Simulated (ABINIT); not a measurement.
# MnAu (P4/mmm) in ABINIT: single point with LDA

Aim: the single point of MnAu with LDA.

Program: ABINIT 10.8.3 (patched build). These are calculated values, not measurements. Logs are shortened: lines on timing, memory, paths and dates and some standing lists are left out, and cuts for length are marked. The log counts tension as positive stress, the text compression.

## 1. The structure

The structure is tetragonal, space group P4/mmm (No. 123). The conventional cell has a = 3.189 Å, b = 3.189 Å, c = 3.310 Å, α = 90.00°, β = 90.00°, γ = 90.00°. Around Au (site symmetry 4/mmm) lie 8 Mn at 2.80 Å and 4 Au at 3.19 Å. Mn (site symmetry 4/mmm) has 8 Au at 2.80 Å and 4 Mn at 3.19 Å as nearest neighbours.

The cell comes from a database or a generator and needn't be the stable form of this composition.

## 2. Single point, LDA, collinear spin, ferromagnetic start

Input file run.abi:

```
pp_dirpath "./"
pseudos "Au.upf, Mn.upf"

acell 3.188725 3.188725 3.309863 Angstrom
rprim
     1.0000000000     0.0000000000     0.0000000000
     0.0000000000     1.0000000000     0.0000000000
     0.0000000000     0.0000000000     1.0000000000
ntypat 2
znucl 79 25
natom 2
typat 1 2
xred
     0.0000000000     0.0000000000     0.0000000000
     0.5000000000     0.5000000000     0.5000000000

ecut 46.0

kptopt 1
ngkpt 6 6 6
nshiftk 1
shiftk 0.0 0.0 0.0

ixc 7

nband 22
occopt 3
tsmear 0.00183747

nsppol 2
spinat
     0.0000000000     0.0000000000     0.0000000000
     0.0000000000     0.0000000000     4.0000000000

nstep 100
tolvrs 1.0e-10

iomode 3
prtwf 0
prteig 0
prtebands 0
prtden 1
prtvha 1
prtvclmb 1
prtpot 1
```

Potentials or basis: PseudoDojo NC SR LDA v0.4.1 standard.

Command:

```bash
$ mpirun --bind-to none -np 4 abinit run.abi > log 2>&1
```

run.abo:

```text
.Version 10.8.3 of ABINIT
 Symmetries : space group P4/m m m (#123); Bravais tP (primitive tetrag.)
================================================================================
 Values of the parameters that define the memory need of the present run
     intxc =       0    ionmov =       0      iscf =       7    lmnmax =       7
     lnmax =       7     mgfft =      40  mpssoang =       4    mqgrid =    3001
     natom =       2  nloc_mem =       1    nspden =       2   nspinor =       1
    nsppol =       2      nsym =      16    n1xccc =    2501    ntypat =       2
    occopt =       3   xclevel =       1
       mpw =        3402          nfft =       64000          nkpt =          40
================================================================================
================================================================================

--------------------------------------------------------------------------------
------------- Echo of variables that govern the present computation ------------
--------------------------------------------------------------------------------
 -outvars: echo values of preprocessed input variables --------
            acell      6.0258169408E+00  6.0258169408E+00  6.2547345843E+00 Bohr
              amu      1.96966540E+02  5.49380500E+01
             ecut      4.60000000E+01 Hartree
              ixc           7
         kptrlatt        6    0    0      0    6    0      0    0    6
          kptrlen      3.61549016E+01
            natom           2
            nband          22
            ngfft          40      40      40
             nkpt          40
           nspden           2
           nsppol           2
            nstep         100
             nsym          16
           ntypat           2
           occopt           3
        prtebands           0
           prteig           0
           prtpot           1
         prtvclmb           1
           prtvha           1
            prtwf           0
          spgroup         123
           spinat      0.0000000000E+00  0.0000000000E+00  0.0000000000E+00
                       0.0000000000E+00  0.0000000000E+00  4.0000000000E+00
           tolvrs      1.00000000E-10
           tsmear      1.83747000E-03 Hartree
            typat      1  2
           xangst      0.0000000000E+00  0.0000000000E+00  0.0000000000E+00
                       1.5943625000E+00  1.5943625000E+00  1.6549315000E+00
            xcart      0.0000000000E+00  0.0000000000E+00  0.0000000000E+00
                       3.0129084704E+00  3.0129084704E+00  3.1273672921E+00
             xred      0.0000000000E+00  0.0000000000E+00  0.0000000000E+00
                       5.0000000000E-01  5.0000000000E-01  5.0000000000E-01
            znucl       79.00000   25.00000

================================================================================

 chkinp: Checking input parameters for consistency.

================================================================================
== DATASET  1 ==================================================================

--- !DatasetInfo
iteration_state: {dtset: 1, }
dimensions: {natom: 2, nkpt: 40, mband: 22, nsppol: 2, nspinor: 1, nspden: 2, mpw: 3402, }
cutoff_energies: {ecut:  46.0, pawecutdg:  -1.0, }
electrons: {nelect:   3.40000000E+01, charge:   0.00000000E+00, occopt:   3.00000000E+00, tsmear:   1.83747000E-03, }
meta: {optdriver: 0, ionmov: 0, optcell: 0, iscf: 7, paral_kgb: 0, }
...

 Exchange-correlation functional for the present dataset will be:
  LDA: Perdew-Wang 92 LSD fit to Ceperley-Alder data - ixc=7
  J.P.Perdew and Y.Wang, PRB 45, 13244 (1992)

 Real(R)+Recip(G) space primitive vectors, cartesian coordinates (Bohr,Bohr^-1):
 R(1)=  6.0258169  0.0000000  0.0000000  G(1)=  0.1659526  0.0000000  0.0000000
 R(2)=  0.0000000  6.0258169  0.0000000  G(2)=  0.0000000  0.1659526  0.0000000
 R(3)=  0.0000000  0.0000000  6.2547346  G(3)=  0.0000000  0.0000000  0.1598789
 Unit cell volume ucvol=  2.2711235E+02 bohr^3
 Angles (23,13,12)=  9.00000000E+01  9.00000000E+01  9.00000000E+01 degrees

 getcut: wavevector=  0.0000  0.0000  0.0000  ngfft=  40  40  40
         ecut(hartree)=     46.000   => boxcut(ratio)=   2.09463

--- Pseudopotential description ------------------------------------------------
- pspini: atom type   1  psp file is ./Au.upf
[... 39 lines left out ...]
  sigma(2 2)=  4.51582947E-04  sigma(3 1)=  0.00000000E+00
  sigma(3 3)=  4.22823446E-04  sigma(2 1)=  0.00000000E+00

--- !ResultsGS
iteration_state: {dtset: 1, }
comment   : Summary of ground state results
lattice_vectors:
- [  6.0258169,   0.0000000,   0.0000000, ]
- [  0.0000000,   6.0258169,   0.0000000, ]
- [  0.0000000,   0.0000000,   6.2547346, ]
lattice_lengths: [   6.02582,    6.02582,    6.25473, ]
lattice_angles: [ 90.000,  90.000,  90.000, ] # degrees, (23, 13, 12)
lattice_volume:   2.2711235E+02
convergence: {deltae: -3.581E-12, res2:  2.638E-11, residm:  5.454E-04, diffor: null, }
etotal    :  -2.56337116E+02
entropy   :   0.00000000E+00
fermie    :   3.98376310E-01
cartesian_stress_tensor: # hartree/bohr^3
- [  4.51582947E-04,   0.00000000E+00,   0.00000000E+00, ]
- [  0.00000000E+00,   4.51582947E-04,   0.00000000E+00, ]
- [  0.00000000E+00,   0.00000000E+00,   4.22823446E-04, ]
pressure_GPa:  -1.3004E+01
xred      :
- [  0.0000E+00,   0.0000E+00,   0.0000E+00, Au]
- [  5.0000E-01,   5.0000E-01,   5.0000E-01, Mn]
cartesian_forces: # hartree/bohr
- [ -0.00000000E+00,  -0.00000000E+00,  -0.00000000E+00, ]
- [ -0.00000000E+00,  -0.00000000E+00,  -0.00000000E+00, ]
force_length_stats: {min:   0.00000000E+00, max:   0.00000000E+00, mean:   0.00000000E+00, }
...

 Integrated electronic and magnetization densities in atomic spheres:
 ------------------------------------------------------------------------------------------------------------
 Radius=ratsph(iatom), smearing ratsm=  0.0000. Diff(up-dn)=approximate z local magnetic moment.
    Atom    Radius    up_density   dn_density  Total(up+dn)  Diff(up-dn)
    1 Au   2.00000     7.835045     7.726953     15.561998     0.108092
    2 Mn   2.00000     8.230692     4.579512     12.810205     3.651180
 ------------------------------------------------------------------------------------------------------------
  Sum:                16.065737    12.306466     28.372203     3.759272
 Total magnetization (from the atomic spheres):                3.759272
 Total magnetization (exact up - dn):                          4.066468

================================================================================

 ----iterations are completed or convergence reached----

 Mean square residual over all n,k,spin=   46.588E-08; max=  54.541E-05
 reduced coordinates (array xred) for    2 atoms
       0.000000000000      0.000000000000      0.000000000000
       0.500000000000      0.500000000000      0.500000000000
 rms dE/dt=  0.0000E+00; max dE/dt=  0.0000E+00; dE/dt below (all hartree)
    1       0.000000000000      0.000000000000      0.000000000000
    2       0.000000000000      0.000000000000      0.000000000000

 cartesian coordinates (angstrom) at end:
    1      0.00000000000000     0.00000000000000     0.00000000000000
    2      1.59436250000000     1.59436250000000     1.65493150000000

 cartesian forces (hartree/bohr) at end:
    1     -0.00000000000000    -0.00000000000000    -0.00000000000000
    2     -0.00000000000000    -0.00000000000000    -0.00000000000000
 frms,max,avg= 0.0000000E+00 0.0000000E+00   0.000E+00  0.000E+00  0.000E+00 h/b

 cartesian forces (eV/Angstrom) at end:
    1     -0.00000000000000    -0.00000000000000    -0.00000000000000
    2     -0.00000000000000    -0.00000000000000    -0.00000000000000
 frms,max,avg= 0.0000000E+00 0.0000000E+00   0.000E+00  0.000E+00  0.000E+00 e/A
 length scales=  6.025816940835  6.025816940835  6.254734584276 bohr
              =  3.188725000000  3.188725000000  3.309863000000 angstroms
 Fermi (or HOMO) energy (hartree) =   0.39838   Average Vxc (hartree)=  -0.47940
 Magnetization (Bohr magneton)=  4.06646753E+00
 Total spin up =  1.90332338E+01   Total spin down =  1.49667662E+01
 Eigenvalues (hartree) for nkpt=  40  k points, SPIN UP:
 kpt#   1, nband= 22, wtk=  0.00463, kpt=  0.0000  0.0000  0.0000 (reduced coord)
  -3.50521   -2.55765   -1.71184   -1.71166   -1.71166   -1.42602   -1.42548   -1.42548
   0.06174    0.17260    0.17296    0.23963    0.23963    0.24611    0.31147    0.31748
   0.34436    0.34586    0.34586    0.59463    0.63445    0.63445
      occupation numbers for kpt#   1
   1.00000    1.00000    1.00000    1.00000    1.00000    1.00000    1.00000    1.00000
   1.00000    1.00000    1.00000    1.00000    1.00000    1.00000    1.00000    1.00000
   1.00000    1.00000    1.00000    0.00000    0.00000    0.00000
 prteigrs : prtvol=0 or 1, do not print more k-points.

 Eigenvalues (hartree) for nkpt=  40  k points, SPIN DOWN:
 kpt#   1, nband= 22, wtk=  0.00463, kpt=  0.0000  0.0000  0.0000 (reduced coord)
  -3.50236   -2.42228   -1.70878   -1.70848   -1.70848   -1.28520   -1.28485   -1.28485
   0.07586    0.18464    0.18604    0.25363    0.25363    0.25899    0.42081    0.42663
   0.46263    0.46263    0.46283    0.61385    0.65380    0.65380
      occupation numbers for kpt#   1
   1.00000    1.00000    1.00000    1.00000    1.00000    1.00000    1.00000    1.00000
   1.00000    1.00000    1.00000    1.00000    1.00000    1.00000    0.00000    0.00000
   0.00000    0.00000    0.00000    0.00000    0.00000    0.00000
 prteigrs : prtvol=0 or 1, do not print more k-points.

--- !EnergyTerms
iteration_state     : {dtset: 1, }
comment             : Components of total free energy in Hartree
kinetic             :  9.07734041993443E+01
hartree             :  5.56363124264988E+01
xc                  : -4.32395341416060E+01
Ewald energy        : -1.73712049898364E+02
psp_core            :  7.27421440922503E+00
local_psp           : -1.87584369516960E+02
non_local_psp       : -5.48451700738897E+00
internal            : -2.56336539529251E+02
'-kT*entropy'       : -5.76744604830748E-04
total_energy        : -2.56337116273856E+02
total_energy_eV     : -6.97528828010883E+03
band_energy         : -2.57703686283537E+01
...

 Cartesian components of stress tensor (hartree/bohr^3)
  sigma(1 1)=  4.51582947E-04  sigma(3 2)=  0.00000000E+00
  sigma(2 2)=  4.51582947E-04  sigma(3 1)=  0.00000000E+00
  sigma(3 3)=  4.22823446E-04  sigma(2 1)=  0.00000000E+00

-Cartesian components of stress tensor (GPa)         [Pressure= -1.3004E+01 GPa]
- sigma(1 1)=  1.32860290E+01  sigma(3 2)=  0.00000000E+00
- sigma(2 2)=  1.32860290E+01  sigma(3 1)=  0.00000000E+00
- sigma(3 3)=  1.24398953E+01  sigma(2 1)=  0.00000000E+00

== END DATASET(S) ==============================================================
================================================================================

 -outvars: echo values of variables after computation  --------
            acell      6.0258169408E+00  6.0258169408E+00  6.2547345843E+00 Bohr
           etotal     -2.5633711627E+02
            fcart     -0.0000000000E+00 -0.0000000000E+00 -0.0000000000E+00
                      -0.0000000000E+00 -0.0000000000E+00 -0.0000000000E+00
           strten      4.5158294740E-04  4.5158294740E-04  4.2282344612E-04
                       0.0000000000E+00  0.0000000000E+00  0.0000000000E+00
           xangst      0.0000000000E+00  0.0000000000E+00  0.0000000000E+00
                       1.5943625000E+00  1.5943625000E+00  1.6549315000E+00
             xred      0.0000000000E+00  0.0000000000E+00  0.0000000000E+00
                       5.0000000000E-01  5.0000000000E-01  5.0000000000E-01
 Calculation completed.
```

Wall time 61 s (4 MPI ranks of Intel Xeon Platinum 8488C (Sapphire Rapids), shared host); peak memory 0.4 GiB.

What came out:

```
Free energy                                           : -6975.2883 eV
Pressure                                              : -13.0 GPa
Band gap on the k mesh                                : none (metal or under the smearing width)
Net moment                                            : 4.07 μB per cell
Site moments                                          : Au +0.11; Mn +3.65 μB
Valence electrons inside the program's atomic spheres : Au 15.56; Mn 12.81
```

Stress tensor (GPa, compression positive):
```
-13.29   0.00   0.00
  0.00 -13.29   0.00
  0.00   0.00 -12.44
```
